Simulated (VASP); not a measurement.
# SnTe3 (Fm-3m) in VASP: reference runs

Reference runs on SnTe3: the cell as given and a disturbed copy.

Everything below comes from runs of VASP 6.6.1. Logs are shortened: lines on timing, memory, paths and dates and some standing lists are left out, and cuts for length are marked.

## (1) The crystal as given

The structure is cubic, space group Fm-3m (No. 225). The conventional cell has a = 7.722 Å, b = 7.722 Å, c = 7.722 Å, α = 90.00°, β = 90.00°, γ = 90.00°. Around Te (site symmetry m-3m) lie 8 Te at 3.34 Å. Te (site symmetry -43m) has 4 Te at 3.34 Å and 4 Sn at 3.34 Å as nearest neighbours. Around Sn (site symmetry m-3m) lie 8 Te at 3.34 Å.

The cell comes from a database or a generator and needn't be the stable form of this composition.

## (2) Single point, PBEsol

Contents of INCAR:

```
PREC = Accurate
ENCUT = 520
EDIFF = 1E-7
ISMEAR = -1
SIGMA = 0.05
LREAL = F
LASPH = T
NELM = 100
ALGO = Normal
ISIF = 2
LWAVE = F
LCHARG = F
GGA = PS
NBANDS = 24
```

Contents of KPOINTS:

```
Automatic mesh
0
Gamma
  6 6 6
```

Contents of POSCAR:

```
SnTe3
1.0
    0.0000000000      3.8612190000      3.8612190000
    3.8612190000      0.0000000000      3.8612190000
    3.8612190000      3.8612190000      0.0000000000
Te Sn
3 1
Direct
    0.5000000000      0.5000000000      0.5000000000
    0.7500000000      0.7500000000      0.7500000000
    0.2500000000      0.2500000000      0.2500000000
    0.0000000000      0.0000000000      0.0000000000
```

Potentials or basis: VASP PAW PBE potentials, release 64 (Te, Sn_d).

Launch:

```console
> cat potpaw_PBE.64/Te/POTCAR potpaw_PBE.64/Sn_d/POTCAR > POTCAR
> mpirun -np 1 vasp_std > vasp.out
```

OUTCAR:

```text
PREC = Accurate
   ENCUT = 520
   EDIFF = 1E-7
   ISMEAR = -1
   LREAL = F
   LASPH = T
   NELM = 100
   ISIF = 2
   GGA = PS

 ion  position               nearest neighbor table
   1  0.500  0.500  0.500-   3 3.34   3 3.34   3 3.34   2 3.34   3 3.34   2 3.34   2 3.34   2 3.34

   2  0.750  0.750  0.750-   1 3.34   1 3.34   1 3.34   1 3.34   4 3.34   4 3.34   4 3.34   4 3.34

   3  0.250  0.250  0.250-   4 3.34   4 3.34   4 3.34   1 3.34   4 3.34   1 3.34   1 3.34   1 3.34

   4  0.000  0.000  0.000-   2 3.34   2 3.34   2 3.34   2 3.34   3 3.34   3 3.34   3 3.34   3 3.34

  LATTYP: Found a face centered cubic cell.
 ALAT       =     7.7224380000

  Lattice vectors:

 A1 = (   0.0000000000,   3.8612190000,   3.8612190000)
 A2 = (   3.8612190000,   0.0000000000,   3.8612190000)
 A3 = (   3.8612190000,   3.8612190000,   0.0000000000)

Analysis of symmetry for initial positions (statically):
=====================================================================
 Subroutine PRICEL returns:
 Original cell was already a primitive cell.

 Routine SETGRP: Setting up the symmetry group for a
 face centered cubic supercell.

 Subroutine GETGRP returns: Found 48 space group operations
 (whereof 48 operations were pure point group operations)
 out of a pool of 48 trial point group operations.

The static configuration has the point symmetry O_h .

Analysis of symmetry for dynamics (positions and initial velocities):
=====================================================================
 Subroutine PRICEL returns:
 Original cell was already a primitive cell.

 Routine SETGRP: Setting up the symmetry group for a
 face centered cubic supercell.

 Subroutine GETGRP returns: Found 48 space group operations
 (whereof 48 operations were pure point group operations)
 out of a pool of 48 trial point group operations.

The dynamic configuration has the point symmetry O_h .

 Subroutine INISYM returns: Found 48 space group operations
 (whereof 48 operations are pure point group operations),
 and found     1 'primitive' translations

----------------------------------------------------------------------------------------

                                     Primitive cell

  volume of cell :     115.1339

[... 79 lines left out ...]
   LSORBIT =      F    spin-orbit coupling
   LASPH  =      T    aspherical Exc in radial PAW
   ENCUT  =  520.0 eV  38.22 Ry    6.18 a.u.  10.15 10.15 10.15*2*pi/ulx,y,z
   NELM   =    100;   NELMIN=  2; NELMDL= -5     # of ELM steps
   EDIFF  = 0.1E-06   stopping-criterion for ELM
   LREAL  =      F    real-space projection
   EDIFFG = 0.1E-05   stopping-criterion for IOM
   NSW    =      0    number of steps for IOM
   IBRION =     -1    ionic relax: 0-MD 1-quasi-New 2-CG
   NFREE  =      0    steps in history (QN), initial steepest desc. (CG)
   ISIF   =      2    stress and relaxation
   ISYM   =      2    0-nonsym 1-usesym 2-fastsym
   POTIM  = 0.5000    time-step for ionic-motion
   TEBEG  =    0.0;   TEEND  =   0.0 temperature during run
   PSTRESS=    0.0 pullay stress
   NELECT =      32.0000    total number of electrons
   NUPDOWN=      -1.0000    fix difference up-down
   EMIN   =  10.00;   EMAX   =-10.00  energy-range for DOS
   EFERMI =   0.00;   METHOD = LEGACY
   ISMEAR =    -1;   SIGMA  =   0.05  broadening in eV -4-tet -1-fermi 0-gaus
   EFERMI_NEDOS =   21; number of points for ismear=-14 and -15
   IALGO  =     38    algorithm
   IMIX   =      4    mixing-type and parameters
     AMIX     =   0.40;   BMIX     =  1.00
     AMIX_MAG =   1.60;   BMIX_MAG =  1.00
  volume/ion in A,a.u.               =      28.78       194.24
  Fermi-wavevector in a.u.,A,eV,Ry     =   1.068375  2.018936 15.530032  1.141425
  Thomas-Fermi vector in A             =   2.204021
   LORBIT       =      0    0 simple, 1 ext, 2 COOP (PROOUT), +10 PAW based schemes
   GGA     = PS    functional components
   LHFCALC =     F    Hartree Fock is set to
   AEXX    =    0.0000 exact exchange contribution
   IVDW    =     0    specifies the selected vdW correction
   LEPSILON=     F    determine dielectric tensor
   LRPA    =     F    only Hartree local field effects (RPA)
 non-spin polarized calculation
  energy-cutoff  :      520.00
  volume of cell :      115.13
 maximum number of plane-waves:      3138
 NGX is ok and might be reduce to    42
   NGX = 21   NGY = 21   NGZ = 21

 number of electron      31.9999997 magnetization

 Free energy of the ion-electron system (eV)
  ---------------------------------------------------
  ext. energy  EPLUGINS =         0.00000000
  ---------------------------------------------------
  free energy    TOTEN  =       -14.37228679 eV

  energy without entropy =      -14.33853343  energy(sigma->0) =      -14.35541011

 E-fermi :   7.5642     XC(G=0): -10.1563

 val. band max:        7.5072104531   @ k =   0.5000   0.3333   0.0000
 cond. band min:       7.5648352424   @ k =   0.3333   0.0000   0.0000
 fundamental gap:      0.0576247893
 Fermi energy:         7.5641521563

 k-point     1 :       0.0000    0.0000    0.0000
  band No.  band energies     occupation
      1     -13.9216      2.00000
      2     -13.9216      2.00000
      3     -13.9216      2.00000
      4     -13.9178      2.00000
      5     -13.9178      2.00000
      6      -5.9070      2.00000
[... 421 lines left out ...]
     23      13.9804      0.00000
     24      14.1578      0.00000

------------------------ aborting loop because EDIFF is reached ----------------------------------------

  FORCE on cell =-STRESS in cart. coord.  units (eV):
  Direction    XX          YY          ZZ          XY          YZ          ZX
  --------------------------------------------------------------------------------------
  -------------------------------------------------------------------------------------
  Total       -2.0213583     -2.0213583     -2.0213583      0.0000000      0.0000000      0.0000000
  in kB      -28.1287594    -28.1287594    -28.1287594      0.0000000      0.0000000      0.0000000
  external PRESSURE =     -28.1287594 kB  Pullay stress =       0.0000000 kB

 VOLUME and BASIS-vectors are now :
 -----------------------------------------------------------------------------
  energy-cutoff  :      520.00
  volume of cell :      115.13
      direct lattice vectors                 reciprocal lattice vectors
     0.000000000  3.861219000  3.861219000    -0.129492785  0.129492785  0.129492785
     3.861219000  0.000000000  3.861219000     0.129492785 -0.129492785  0.129492785
     3.861219000  3.861219000  0.000000000     0.129492785  0.129492785 -0.129492785

 POSITION                                       TOTAL-FORCE (eV/Angst)
 -----------------------------------------------------------------------------------
      3.86122      3.86122      3.86122         0.000000      0.000000      0.000000
      5.79183      5.79183      5.79183        -0.000000     -0.000000     -0.000000
      1.93061      1.93061      1.93061         0.000000     -0.000000      0.000000
      0.00000      0.00000      0.00000         0.000000      0.000000      0.000000
 -----------------------------------------------------------------------------------
    total drift:                               -0.000000      0.000000      0.000000

  FREE ENERGIE OF THE ION-ELECTRON SYSTEM (eV)
  ---------------------------------------------------
  free  energy   TOTEN  =       -14.3722867895 eV

  energy  without entropy=      -14.3385334287  energy(sigma->0) =      -14.35541011
```

OSZICAR:

```text
N       E                     dE             d eps       ncg     rms          rms(c)
DAV:   1     0.225786290343E+03    0.22579E+03   -0.13241E+04   776   0.134E+03
DAV:   2     0.984056628084E+01   -0.21595E+03   -0.20457E+03   800   0.354E+02
DAV:   3    -0.134833493950E+02   -0.23324E+02   -0.22213E+02   952   0.102E+02
DAV:   4    -0.144100027327E+02   -0.92665E+00   -0.92053E+00   912   0.208E+01
DAV:   5    -0.144449398680E+02   -0.34937E-01   -0.34935E-01  1144   0.437E+00    0.103E+01
DAV:   6    -0.143751851999E+02    0.69755E-01   -0.12980E-01   992   0.249E+00    0.654E+00
DAV:   7    -0.143724640409E+02    0.27212E-02   -0.45874E-02   976   0.135E+00    0.197E+00
DAV:   8    -0.143724279941E+02    0.36047E-04   -0.34012E-03   928   0.322E-01    0.447E-01
DAV:   9    -0.143723099895E+02    0.11800E-03   -0.64227E-04  1040   0.233E-01    0.227E-01
DAV:  10    -0.143722948577E+02    0.15132E-04   -0.85335E-05   920   0.713E-02    0.502E-02
DAV:  11    -0.143722877701E+02    0.70876E-05   -0.21888E-05   992   0.512E-02    0.288E-02
DAV:  12    -0.143722867539E+02    0.10162E-05   -0.14202E-06   944   0.873E-03    0.984E-03
DAV:  13    -0.143722867895E+02   -0.35664E-07   -0.13721E-07   832   0.210E-03
   1 F= -.14372287E+02 E0= -.14355410E+02  d E =-.337534E-01
```

stdout:

```text
POSCAR found type information on POSCAR TeSn
 POSCAR found :  2 types and       4 ions
 scaLAPACK will be used
 -----------------------------------------------------------------------------
|                                                                             |
|                                                                             |
|     You enforced a specific xc type in the INCAR file but a different       |
|     I HOPE YOU KNOW WHAT YOU ARE DOING!                                     |
|                                                                             |
 -----------------------------------------------------------------------------

 LDA part: xc-table for (Slater+PW92), standard interpolation
 POSCAR, INCAR and KPOINTS ok, starting setup
 FFT: planning ... GRIDC
 FFT: planning ... GRID_SOFT
 FFT: planning ... GRID
 WAVECAR not read
 entering main loop
```

It took 57 s on 1 thread of Intel Xeon Platinum 8488C (Sapphire Rapids), shared host; peak memory 0.26 GiB.

Results:

- Free energy: -14.3723 eV
- Pressure: -2.8 GPa
- Band gap on the k mesh: none (metal or under the smearing width)

Caveat: the PAW data sets were made with another functional, which shifts forces and pressure a little.

[end of part 1 of 2]
